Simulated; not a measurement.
## Equation of state of LuSb under PBEsol

```yaml
crystal:
  lattice:
    - [0.00000, 3.03933, 3.03933]
    - [3.03933, 0.00000, 3.03933]
    - [3.03933, 3.03933, 0.00000]
  atoms:
    - { symbol: Lu, position: [0.00000, 0.00000, 0.00000] }
    - { symbol: Sb, position: [0.50000, 0.50000, 0.50000] }
```

The cell is a database's computed one, not the measured one.

The cell was scaled at fixed shape and fractions and run with an electronic-structure code, all-electron LAPW, scalar-relativistic; PBEsol, k mesh 8 × 8 × 8 on the cell of 2 atoms, fermi-dirac occupations of 0.05 eV, no spin polarisation, no spin-orbit coupling. Energies are those that the program minimises, any entropy of the smearing included. For a metal such a mesh isn't converged to the digits shown.

| V (Å³/atom) | energy over the lowest row (meV/atom) |
| --- | --- |
| 26.3914 | 2.85 |
| 26.9529 | 0.00 |
| 27.5144 | 2.11 |
| 28.0759 | 8.71 |
| 28.6374 | ? |
| 29.1990 | 33.70 |
| 29.7605 | 51.33 |

Q: Fit the third-order Birch-Murnaghan form, give V0, B0 and B′, and predict the energy left open.

A: With y = (V0/V)^(2/3), E = E0 + (9 V0 B0/16) [(y - 1)³ B′ + (y - 1)² (6 - 4y)]. Least squares through the rows shown give V0 = 26.9853 Å³/atom, E0 = -0.01 meV, B0 = 67.68 GPa (1 eV/Å³ = 160.218 GPa) and B′ = 3.90, with a largest miss of 0.01 meV. At V = 28.6374 the form with these constants gives 19.37 meV; the run gave 19.37 meV an atom.

The PBEsol equation of state behind this (2 atoms in its input) took 93 s (wall time) on one thread of Arm Neoverse V1. The host was shared, and the program was a development build.
